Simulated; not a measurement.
## Stability checks on a candidate for TiRh3

It was relaxed at this level from a cell as deposited in COD.

The calculation used DFT PBE, scalar-relativistic, plane waves, PAW. Cutoff 420 eV, Γ-centred 12×12×12 mesh (4-atom cell), Gaussian smearing of 0.10 eV, no spin polarisation.

```cif
data_structure
_symmetry_space_group_name_H-M 'P 1'
_symmetry_Int_Tables_number 1
_cell_length_a 3.8484
_cell_length_b 3.8484
_cell_length_c 3.8484
_cell_angle_alpha 90.000
_cell_angle_beta 90.000
_cell_angle_gamma 90.000
_cell_volume 56.99
loop_
_atom_site_label
_atom_site_type_symbol
_atom_site_fract_x
_atom_site_fract_y
_atom_site_fract_z
_atom_site_occupancy
Ti1 Ti 0.00000 0.00000 0.00000 1
Rh1 Rh 0.00000 0.50000 0.50000 1
Rh2 Rh 0.50000 0.00000 0.50000 1
Rh3 Rh 0.50000 0.50000 0.00000 1
```

Energies over the elements count from the elements' standard structures at the same level, with no fitted energy shifts.

**Question.** These tests were run: energy against the elements; phonons at Γ; elastic tensor. What do they show?

**Answer.**

```csv
test,result
energy against the elements,−0.63 eV/atom
phonons at Γ,lowest optical mode 159 cm⁻¹
elastic tensor,least eigenvalue 162 GPa
```

It fails none of these tests. Competing phases weren't compared here. Phonons away from Γ weren't computed.

The run for the phonons used a 12×12×12 k mesh and Fermi–Dirac smearing of 0.15 eV. The run for the elastic tensor used a 12×12×12 k mesh and Fermi–Dirac smearing of 0.15 eV.

Wall times, where recorded: PBE single point (2 runs, 4 atoms), 8.1 to 8.6 s each; PBE cell relaxation (2 runs, 4 atoms), 16 to 56 s each; PBE elastic-constant run (4 atoms), 2.7 min; PBE phonon run, 9 min. They ran on one thread of Intel Xeon Platinum 8259CL (Skylake/Cascade Lake). Each time covers all that its run computed. The hosts were shared with other jobs. The program was a development build.
